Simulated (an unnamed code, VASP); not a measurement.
**TiO: VASP and the unnamed code over several settings**

```
Ti O
1.0
     4.98909    0.00000    0.00000
    -2.49454    4.32068    0.00000
     0.00000    0.00000    2.87331
Ti O
3 3
Direct
  0.00000 0.00000 0.00000
  0.33333 0.66667 0.50000
  0.66667 0.33333 0.50000
  0.00000 0.39444 0.00000
  0.39444 0.00000 0.00000
  0.60556 0.60556 0.00000
```

The cell comes from a database or a generator and needn't be the stable form of this composition.

Single points on this cell with VASP 6.6.1 and the unnamed code. Each row is one pair of runs. Alike in all rows: spin: off; k mesh: 6 × 6 × 9; the unnamed code's potentials, cutoff: unnamed-code PAW, 420 eV.

```tsv
level	smearing	VASP's potentials, cutoff	gap on the k mesh at the Fermi level (eV), VASP	gap on the k mesh at the Fermi level (eV), the unnamed code	pressure (GPa), VASP	pressure (GPa), the unnamed code	largest component of the traceless stress (GPa), VASP	largest component of the traceless stress (GPa), the unnamed code
PBE	fermi-dirac, width 0.05 eV	VASP PAW PBE potentials, release 64 (Ti_sv, O), 520 eV	none	none	3.2	2.5	0.81	0.75
RPBE	gaussian, width 0.1 eV	VASP PAW PBE potentials, release 64 (Ti_sv_GW, O_GW), 550 eV	?	none	?	7.8	?	0.50
RPBE	gaussian, width 0.05 eV	VASP PAW PBE potentials, release 54 (Ti_sv, O), 520 eV	none	none	8.4	7.7	0.50	0.48
PBEsol	fermi-dirac, width 0.05 eV	VASP PAW PBE potentials, release 64 (Ti_sv, O), 520 eV	none	none	-5.1	-5.8	1.16	1.11
```

Task: Fill in what VASP gave in row 2.

Result: gap on the k mesh at the Fermi level (eV): none; pressure (GPa): 6.3; largest component of the traceless stress (GPa): 0.48.

A gap of «none» marks a metal or a gap that the smearing closes.

Caveats: semilocal functionals often make such compounds metallic where correlation or magnetic order opens a gap, which also shifts bond lengths (some rows); the PAW data sets were made with another functional, which shifts forces and pressure a little (VASP); the pressure holds a Pulay correction of +0.6 GPa for the finite cutoff (unnamed code); the pressure holds a Pulay correction of +0.5 GPa for the finite cutoff (unnamed code); the PAW data sets come from PBE, with cores solved anew for the run's functional, which leaves a small shift of forces and pressure (unnamed code).

Wall times: RPBE single point in the unnamed code (2 runs), 2.5 to 3.7 s each on 2 threads; PBEsol single point in the unnamed code, 3.8 s on one thread; PBE single point in the unnamed code, 5.2 s on 2 threads. They ran on various Arm Neoverse and Intel Xeon processors. The hosts were shared with other jobs. The unnamed code was a development build.
